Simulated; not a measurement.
# TaRu (Pm-3m): further runs

The runs below take TaRu through single point, equation of state, with LDA.

All numbers are computed with an electronic-structure code; they aren't measurements. Logs are shortened: lines on timing, memory, paths and dates and some standing lists are left out, and cuts for length are marked.

## 1. The structure

It takes space group Pm-3m (No. 221, cubic). The conventional cell has a = 3.187 Å, b = 3.187 Å, c = 3.187 Å, α = 90.00°, β = 90.00°, γ = 90.00°. Ta (site symmetry m-3m) is surrounded by 8 Ru at 2.76 Å. Around Ru (site symmetry m-3m) lie 8 Ta at 2.76 Å.

## 2. Single point, LDA, 15.21 Å³/atom (volume scaled by 0.94)

The input, input.yaml:

```yaml
crystal:
  lattice:
    - [3.1219409285, 0.0, 0.0]
    - [0.0, 3.1219409285, 0.0]
    - [0.0, 0.0, 3.1219409285]
  atoms:
    - { symbol: Ta, position: [0.5, 0.5, 0.5] }
    - { symbol: Ru, position: [0.0, 0.0, 0.0] }
hamiltonian:
  xc: lda
  pseudopotentials: { kind: paw }
kpoints:
  mp_grid: { grid: [8, 8, 8] }
scf:
  occupations: { method: fermi_dirac, width: 0.05 }
output:
  forces: true
  stress: true
  eigenvalues: true
```

Potentials or basis: built-in PAW.

The run is started by

```console
$ dft run input.yaml --threads 2 --pin off --max-ram 5632MiB --backend cpu --events-out ev --progress --plain --runs-dir out
```

The log of the run:

```text
Warning: RAYON_NUM_THREADS=2 ignored (pool sized by the plan → 2); use --threads N
Engine: dft, x86_64-unknown-linux-gnu
Pseudopotentials: kind: paw
Pseudopotential: Ta, paw, valence charge 13, recommended cutoff 420 eV (normal), Ta.paw
Pseudopotential: Ru, paw, valence charge 16, recommended cutoff 420 eV (normal), Ru.paw
Functional definition: SPW92
  exchange = slater_x
  correlation = pw_c
Crystal: 2 atoms, lattice volume = 30.428 Å³
Basis set: ecut = 420 eV, 619 PW (Γ)
Bands: 19, of which v1, the nominal top of the filled ones, is band 15 counted from 1 (14 counted from 0)
Symmetry: 48 space group operations
Space group: Pm-3m (ITA 221), of the structure as read, at distance tolerance 3.1e-5 Å
k-points: 35 of 512
Non-local potential: Ta, projectors of the file, l = 0: 3, l = 1: 2, l = 2: 2, l = 3: 1
Non-local potential: Ru, projectors of the file, l = 0: 3, l = 1: 2, l = 2: 2, l = 3: 1
PAW form: soft (Blöchl's): semilocal exchange-correlation on the pseudo side does not see the compensation charge
PAW frozen core: Ta, regenerated for the run's functional, and the local potential with it (the file was generated under x = pbe(κ = 0.804, μ = 0.2195149727645171), c = pbe(β = 0.06672455060314922))
PAW frozen core: Ru, regenerated for the run's functional, and the local potential with it (the file was generated under x = pbe(κ = 0.804, μ = 0.2195149727645171), c = pbe(β = 0.06672455060314922))
PAW one-centre angular grid: Ta, 590 points (default); XC on 64 Gauss nodes
PAW one-centre angular grid: Ru, 590 points (default); XC on 64 Gauss nodes
Initial density: superposition of atomic densities (neutral atoms: chi_scale 0, normalization atom), corrected by the library's trained network
Initial wavefunctions: pseudopotential atomic-orbital guess
Functional: x = slater, c = lda
SCF iter   1: F=—  HF=-15441.410475 eV  |F-HF|=—  |Δ(HF+E_count)|=         —  Δρ=1.50e-2  dr2=1.08e-1  ethr=1.77e-3  ⟨swp⟩=5.5  Hψ=2936  notcnv=0
preconditioner: auto → none  [metal: Δε(μ)=0.018 eV  Ē_g=5.769 eV  σ=0.050 eV  W_gap=0.09  n_scr=6 (ndim 8)  ℏωp=24.3 eV  f_vac=0.000  D(μ)=3.15/eV (n_scr^D=32)  sad-step TF]
SCF iter   2: F=—  HF=-15441.405943 eV  |F-HF|=—  |Δ(HF+E_count)|=   4.53e-3  Δρ=1.02e-2  dr2=5.56e-2  ethr=3.74e-4  ⟨swp⟩=1.1  Hψ=949  notcnv=0
SCF iter   3: F=—  HF=-15441.400549 eV  |F-HF|=—  |Δ(HF+E_count)|=   5.39e-3  Δρ=2.21e-3  dr2=1.75e-3  ethr=1.92e-4  ⟨swp⟩=1.2  Hψ=684  notcnv=0
SCF iter   4: F=—  HF=-15441.400276 eV  |F-HF|=—  |Δ(HF+E_count)|=   2.73e-4  Δρ=4.69e-4  dr2=2.28e-5  ethr=6.03e-6  ⟨swp⟩=2.3  Hψ=1084  notcnv=0
SCF iter   5: F=—  HF=-15441.400278 eV  |F-HF|=—  |Δ(HF+E_count)|=   1.49e-6  Δρ=4.63e-5  dr2=7.05e-7  ethr=7.87e-8  ⟨swp⟩=2.9  Hψ=1287  notcnv=0
SCF iter   6: F=-15441.400278 eV  HF=-15441.400278 eV  |F-HF|=3.48e-9  |Δ(HF+E_count)|=   8.56e-8  Δρ=5.40e-6  dr2=5.26e-9  ethr=3.45e-10  ⟨swp⟩=5.3  Hψ=2887  notcnv=0
SCF 1 converged in 6 iterations: F = -15441.400278 eV  dr2 = 5.26e-9
SCF converged after 6 iterations
Free energy (F): -15441.400278 eV
Harris-Foulkes:  -15441.400278 eV  (|F-HF|=3.48e-9)
Internal energy: -15441.374298 eV  (E = F + TS)
E sigma→0 (E₀):  -15441.387288 eV
Entropy (-TS):   -0.025979 eV (-12.990 meV/atom)
Fermi energy:    22.305446 eV
--- Per-component energies (eV) ---
  E_band       = -154.110831
  E_kinetic    = 883.802067
  E_local      = -1874.247561  (includes V_loc(G=0)·N_el)
  E_nonlocal   = 369.270512
  E_hartree    = 627.526986
  E_xc         = -407.596210
  E_vxc        = -444.556514  (∫ρ·V_xc dr)
  E_paw        = -11490.664072  (= ΣΔE_a)
  E_vpaw       = -343.434786  (= ΣTr[D̂ρ^β])
  E_aug_tail   = -0.000086  (compensation charges beyond the density's cutoff)
  E_ewald      = -3550.296522
  E_core_change = 0.830588  (= ΣΔE_core)
  E_smearing   = -0.025979  (= −TS)
  E_closure    = -0.000000  (closes the sum)
  Σ components = -15441.400278   (vs F -15441.400278, Δ=0.00e0)
--- Forces (eV/Å), atoms counted from 1 ---
  atom   1  Ta     0.00000000    -0.00000000     0.00000000
  atom   2  Ru    -0.00000000    -0.00000000    -0.00000000
  max |Σ_I F_I| component: 2.41e-29 eV/Å
--- Stress (GPa, compression-positive) ---
       -0.522846       0.000000       0.000000
        0.000000      -0.522846       0.000000
        0.000000       0.000000      -0.522846
  P = ⅓ Tr σ = -0.5228 GPa (-5.228 kbar)
--- Band table (eV; the first three rows and the last of 35) ---
  k-point 0: bands = ["-50.8091", "-46.1904", "-20.8527", "-20.8527", "-20.8527", "-12.5465", "-12.5465", "-12.5465", "13.2086", "15.9902", "15.9902", "19.7735", "19.7735", "19.7735", "23.3327", "23.3327", "26.6180", "26.6180", "26.6180"]
  k-point 1: bands = ["-50.8073", "-46.1889", "-20.8694", "-20.8492", "-20.8492", "-12.6076", "-12.5471", "-12.5471", "13.5739", "16.1721", "16.2761", "19.7459", "19.7459", "19.8951", "22.9027", "23.4842", "25.5340", "25.5340", "26.3557"]
  k-point 2: bands = ["-50.8029", "-46.1851", "-20.9096", "-20.8408", "-20.8408", "-12.7528", "-12.5487", "-12.5487", "14.5789", "16.7028", "16.9753", "19.7158", "19.7158", "20.2261", "21.8232", "23.7750", "23.9077", "23.9077", "25.7016"]
  k-point 34: bands = ["-50.7784", "-46.1458", "-20.9468", "-20.9468", "-20.9468", "-12.8796", "-12.8796", "-12.8796", "18.4075", "18.4075", "18.4075", "19.1742", "19.1742", "19.1742", "22.0229", "22.0229", "26.7961", "26.7961", "29.5984"]
```

Run time: 5.2 s. Hardware: 2 threads of Intel Xeon at 2.50GHz (Skylake/Cascade Lake), shared host; peak memory 0.32 GiB.

What came out:

```yaml
Free_energy: -15441.4003 eV
Pressure: -0.5 GPa
Band_gap_on_the_k_mesh: none (metal or under the smearing width)
```

Caveat: the PAW data sets come from PBE, with cores solved anew for the run's functional, which leaves a small shift of forces and pressure.

## 3. Single point, LDA, 15.54 Å³/atom (volume scaled by 0.96)

input.yaml, as its differences from that of step 2:

```diff
@@ -2,5 +2,5 @@
   lattice:
-    - [3.1219409285, 0.0, 0.0]
-    - [0.0, 3.1219409285, 0.0]
-    - [0.0, 0.0, 3.1219409285]
+    - [3.1439271524, 0.0, 0.0]
+    - [0.0, 3.1439271524, 0.0]
+    - [0.0, 0.0, 3.1439271524]
   atoms:
@@ -19 +19,5 @@
   eigenvalues: true
+  write_density: true
+  write_potential: true
+  elf: true
+  volumetric_format: npy
```

Potentials or basis: built-in PAW.

The run is started by

```console
$ dft run input.yaml --threads 2 --pin off --max-ram 5632MiB --backend cpu --events-out ev --progress --plain --runs-dir out
```

It took 5.8 s on 2 threads of Intel Xeon at 2.50GHz (Skylake/Cascade Lake), shared host; peak memory 0.33 GiB.

Results (log left out):

| Item | Value |
| --- | --- |
| Free energy | -15441.3865 eV |
| Pressure | -6.2 GPa |
| Band gap on the k mesh | none (metal or under the smearing width) |

Caveat: the PAW data sets come from PBE, with cores solved anew for the run's functional, which leaves a small shift of forces and pressure.

## 4. Single point, LDA, 15.86 Å³/atom (volume scaled by 0.98)

The input, input.yaml:

```yaml
crystal:
  lattice:
    - [3.1656100938, 0.0, 0.0]
    - [0.0, 3.1656100938, 0.0]
    - [0.0, 0.0, 3.1656100938]
  atoms:
    - { symbol: Ta, position: [0.5, 0.5, 0.5] }
    - { symbol: Ru, position: [0.0, 0.0, 0.0] }
hamiltonian:
  xc: lda
  pseudopotentials: { kind: paw }
kpoints:
  mp_grid: { grid: [8, 8, 8] }
scf:
  occupations: { method: fermi_dirac, width: 0.05 }
output:
  forces: true
  stress: true
  eigenvalues: true
```

The run is started by

```console
$ dft run input.yaml --threads 2 --pin off --max-ram 5632MiB --backend cpu --events-out ev --progress --plain --runs-dir out
```

Wall time 4.5 s (2 threads of Intel Xeon at 2.50GHz (Skylake/Cascade Lake), shared host); peak memory 0.32 GiB.

Results (log left out):

```
Free energy            : -15441.3509 eV
Pressure               : -11.3 GPa
Band gap on the k mesh : none (metal or under the smearing width)
```

Caveat: the PAW data sets come from PBE, with cores solved anew for the run's functional, which leaves a small shift of forces and pressure.

## 5. Single point, LDA, 16.19 Å³/atom

input.yaml, as its differences from that of step 4:

```diff
@@ -2,5 +2,5 @@
   lattice:
-    - [3.1656100938, 0.0, 0.0]
-    - [0.0, 3.1656100938, 0.0]
-    - [0.0, 0.0, 3.1656100938]
+    - [3.187, 0.0, 0.0]
+    - [0.0, 3.187, 0.0]
+    - [0.0, 0.0, 3.187]
   atoms:
```

The run is started by

```console
$ dft run input.yaml --threads 2 --pin off --max-ram 5632MiB --backend cpu --events-out ev --progress --plain --runs-dir out
```

Run time: 4 s. Hardware: 2 threads of Intel Xeon at 2.50GHz (Skylake/Cascade Lake), shared host; peak memory 0.32 GiB.

The run converged. Its results:

```yaml
Free_energy: -15441.2959 eV
Pressure: -15.8 GPa
Band_gap_on_the_k_mesh: none (metal or under the smearing width)
```

Caveat: the PAW data sets come from PBE, with cores solved anew for the run's functional, which leaves a small shift of forces and pressure.

## 6. Single point, LDA, 16.51 Å³/atom (volume scaled by 1.02)

input.yaml, as its differences from that of step 5:

```diff
@@ -2,5 +2,5 @@
   lattice:
-    - [3.187, 0.0, 0.0]
-    - [0.0, 3.187, 0.0]
-    - [0.0, 0.0, 3.187]
+    - [3.2081065754, 0.0, 0.0]
+    - [0.0, 3.2081065754, 0.0]
+    - [0.0, 0.0, 3.2081065754]
   atoms:
```

Potentials or basis: built-in PAW.

The run is started by

```console
$ dft run input.yaml --threads 2 --pin off --max-ram 5632MiB --backend cpu --events-out ev --progress --plain --runs-dir out
```

Wall time 4.6 s (2 threads of Intel Xeon at 2.50GHz (Skylake/Cascade Lake), shared host); peak memory 0.32 GiB.

It converged, with:

```yaml
Free_energy: -15441.2236 eV
Pressure: -19.9 GPa
Band_gap_on_the_k_mesh: none (metal or under the smearing width)
```

Caveat: the PAW data sets come from PBE, with cores solved anew for the run's functional, which leaves a small shift of forces and pressure.

## 7. Single point, LDA, 16.83 Å³/atom (volume scaled by 1.04)

input.yaml, as its differences from that of step 6:

```diff
@@ -2,5 +2,5 @@
   lattice:
-    - [3.2081065754, 0.0, 0.0]
-    - [0.0, 3.2081065754, 0.0]
-    - [0.0, 0.0, 3.2081065754]
+    - [3.22893902, 0.0, 0.0]
+    - [0.0, 3.22893902, 0.0]
+    - [0.0, 0.0, 3.22893902]
   atoms:
@@ -19 +19,5 @@
   eigenvalues: true
+  write_density: true
+  write_potential: true
+  elf: true
+  volumetric_format: npy
```

The run is started by

```console
$ dft run input.yaml --threads 2 --pin off --max-ram 5632MiB --backend cpu --events-out ev --progress --plain --runs-dir out
```

It took 5.5 s on 2 threads of Intel Xeon at 2.50GHz (Skylake/Cascade Lake), shared host; peak memory 0.33 GiB.

Results (log left out):

| Quantity | Value |
| --- | --- |
| Free energy | -15441.1357 eV |
| Pressure | -23.5 GPa |
| Band gap on the k mesh | none (metal or under the smearing width) |

Caveat: the PAW data sets come from PBE, with cores solved anew for the run's functional, which leaves a small shift of forces and pressure.

## 8. Single point, LDA, 17.16 Å³/atom (volume scaled by 1.06)

The input, input.yaml:

```yaml
crystal:
  lattice:
    - [3.2495060651, 0.0, 0.0]
    - [0.0, 3.2495060651, 0.0]
    - [0.0, 0.0, 3.2495060651]
  atoms:
    - { symbol: Ta, position: [0.5, 0.5, 0.5] }
    - { symbol: Ru, position: [0.0, 0.0, 0.0] }
hamiltonian:
  xc: lda
  pseudopotentials: { kind: paw }
kpoints:
  mp_grid: { grid: [8, 8, 8] }
scf:
  occupations: { method: fermi_dirac, width: 0.05 }
output:
  forces: true
  stress: true
  eigenvalues: true
```

The run is started by

```console
$ dft run input.yaml --threads 2 --pin off --max-ram 5632MiB --backend cpu --events-out ev --progress --plain --runs-dir out
```

Run time: 4.7 s. Hardware: 2 threads of Intel Xeon at 2.50GHz (Skylake/Cascade Lake), shared host; peak memory 0.33 GiB.

Results (log left out):

| Property | Result |
| --- | --- |
| Free energy | -15441.0341 eV |
| Pressure | -26.7 GPa |
| Band gap on the k mesh | none (metal or under the smearing width) |

Caveat: the PAW data sets come from PBE, with cores solved anew for the run's functional, which leaves a small shift of forces and pressure.

## 9. Equation of state, LDA

Potentials or basis: built-in PAW.

This step only gathers the single runs of the series.

Results:

```yaml
Equilibrium_volume: "15.19 Å³/atom (rough: see the caveat)"
Bulk_modulus: 286 GPa (rough)
```

Energy against volume, from the lowest point:
| volume (Å³/atom) | energy (meV/atom) |
| --- | --- |
| 15.214 | 0.00 |
| 15.538 | 6.91 |
| 15.861 | 24.68 |
| 16.185 | 52.18 |
| 16.509 | 88.36 |
| 16.833 | 132.27 |
| 17.156 | 183.08 |

Caveat: the minimum lies near or beyond the end of the volumes run.
